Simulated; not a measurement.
A plane-wave DFT run (scalar-relativistic PAW potentials unless the input names others): input and command.

```yaml
crystal:
  lattice:
    - [4.1798687708, 0.0, 0.0]
    - [0.0, 4.1798687708, 0.0]
    - [0.0, 0.0, 4.1798687708]
  atoms:
    - { symbol: W, position: [0.5, 0.5, 0.0] }
    - { symbol: W, position: [0.0, 0.5, 0.5] }
    - { symbol: W, position: [0.5, 0.0, 0.5] }
    - { symbol: "N", position: [0.5, 0.5, 0.5191393569] }
    - { symbol: "N", position: [0.5, 0.0, 0.0] }
    - { symbol: "N", position: [0.0, 0.5, 0.0] }
    - { symbol: "N", position: [0.0, 0.0, 0.5] }
basis:
  ecutwfc: 420
  xc_grid: 3
kpoints:
  mp_grid: { grid: [10, 10, 10], shift: [0.5, 0.5, 0.5] }
hamiltonian:
  xc: pbesol
scf:
  occupations: { method: gaussian, width: 0.15 }
  convergence: { dr2_threshold: 1.0e-11 }
output:
  forces: true
  eigenvalues: true
  stress: true
```

```bash
dft run input.yaml --threads 2 --pin off --max-ram 5120MiB --backend cpu --events-out ev --progress --plain --runs-dir out
```

Abridged log:
```
Basis set: ecut = 420 eV, 1365 PW (Γ), exchange–correlation on 90×90×90 points (27 copies of the dense FFT grid, shifted against one another)
Bands: 38, of which v1, the nominal top of the filled ones, is band 31 counted from 1 (30 counted from 0)
Symmetry: 8 space group operations
k-points: 75 of 1000 (time reversal used)
SCF iter   1: F=—  HF=-32285.248956 eV  |F-HF|=—  |Δ(HF+E_count)|=         —  Δρ=1.68e-2  dr2=2.08e-1  ethr=1.77e-3  ⟨swp⟩=6.5  Hψ=11902  notcnv=0
SCF iter   2: F=—  HF=-32285.223470 eV  |F-HF|=—  |Δ(HF+E_count)|=   2.55e-2  Δρ=1.13e-2  dr2=8.29e-2  ethr=3.35e-4  ⟨swp⟩=2.0  Hψ=5153  notcnv=0  defer=55
SCF iter   3: F=—  HF=-32285.205777 eV  |F-HF|=—  |Δ(HF+E_count)|=   1.77e-2  Δρ=9.90e-4  dr2=5.59e-4  ethr=1.34e-4  ⟨swp⟩=2.0  Hψ=4155  notcnv=0  defer=55
SCF iter   4: F=—  HF=-32285.205692 eV  |F-HF|=—  |Δ(HF+E_count)|=   8.53e-5  Δρ=1.46e-4  dr2=1.70e-5  ethr=9.01e-7  ⟨swp⟩=2.0  Hψ=4163  notcnv=0  defer=55
SCF iter   5: F=—  HF=-32285.205694 eV  |F-HF|=—  |Δ(HF+E_count)|=   1.80e-6  Δρ=4.55e-5  dr2=2.81e-6  ethr=2.73e-8  ⟨swp⟩=2.1  Hψ=4791  notcnv=0  defer=55
SCF iter   6: F=—  HF=-32285.205692 eV  |F-HF|=—  |Δ(HF+E_count)|=   1.15e-6  Δρ=1.22e-5  dr2=5.26e-8  ethr=4.53e-9  ⟨swp⟩=2.0  Hψ=4715  notcnv=0  defer=42
SCF iter   7: F=—  HF=-32285.205692 eV  |F-HF|=—  |Δ(HF+E_count)|=   1.65e-8  Δρ=2.60e-6  dr2=5.05e-9  ethr=8.48e-11  ⟨swp⟩=2.6  Hψ=5065  notcnv=0  defer=42
SCF iter   8: F=—  HF=-32285.205692 eV  |F-HF|=—  |Δ(HF+E_count)|=  6.15e-10  Δρ=6.72e-7  dr2=2.60e-10  ethr=8.15e-12  ⟨swp⟩=2.0  Hψ=4209  notcnv=0  defer=42
SCF iter   9: F=-32285.205692 eV  HF=-32285.205692 eV  |F-HF|=7.28e-12  |Δ(HF+E_count)|=  5.82e-11  Δρ=1.33e-7  dr2=8.39e-12  ethr=1.00e-12  ⟨swp⟩=11.2  Hψ=18142  notcnv=0
SCF 1 converged in 9 iterations: F = -32285.205692 eV  dr2 = 8.39e-12
SCF converged after 9 iterations
Free energy (F): -32285.205692 eV
Harris-Foulkes:  -32285.205692 eV  (|F-HF|=7.28e-12)
Internal energy: -32285.170246 eV  (E = F + TS)
E sigma→0 (E₀):  -32285.187969 eV
Entropy (-TS):   -0.035447 eV (-5.064 meV/atom)
Fermi energy:    19.164257 eV
--- Forces (eV/Å), atoms counted from 1 ---
  atom   1  W      0.00000000     0.00000000     1.44258753
  atom   2  W      0.00000000     0.00000000    -0.53680621
  atom   3  W      0.00000000     0.00000000    -0.53680621
  atom   4  N      0.00000000     0.00000000    -0.43183275
  atom   5  N      0.00000000     0.00000000     0.01893768
  atom   6  N      0.00000000     0.00000000     0.01893768
  atom   7  N      0.00000000     0.00000000     0.02498256
--- Stress (GPa, compression-positive) ---
       -0.530190       0.000000       0.000000
        0.000000      -0.530190       0.000000
        0.000000       0.000000       1.784837
  P = ⅓ Tr σ = 0.2415 GPa (2.415 kbar)
```

Apart from outputs and empty bands, the input differs from a reference run on usual settings in basis.xc_grid: not typed → 3; kpoints.mp_grid.shift: not typed → [0.5, 0.5, 0.5]; scf.convergence.dr2_threshold: not typed → 1e-11. The reference, at the same geometry (not necessarily relaxed), gave pressure 0.21 GPa, largest force 1.471 eV/Å, no gap on the mesh. This run converged in 9 SCF iterations (reference: 7) with an energy at zero smearing 0.78 meV/atom above the reference's, pressure 0.24 GPa, largest force 1.443 eV/Å, no gap on the mesh.

The run took 12 s on 2 threads of Intel(R) Xeon(R) Processor @ 2.70GHz, with other jobs on the host, peak memory 0.46 GiB.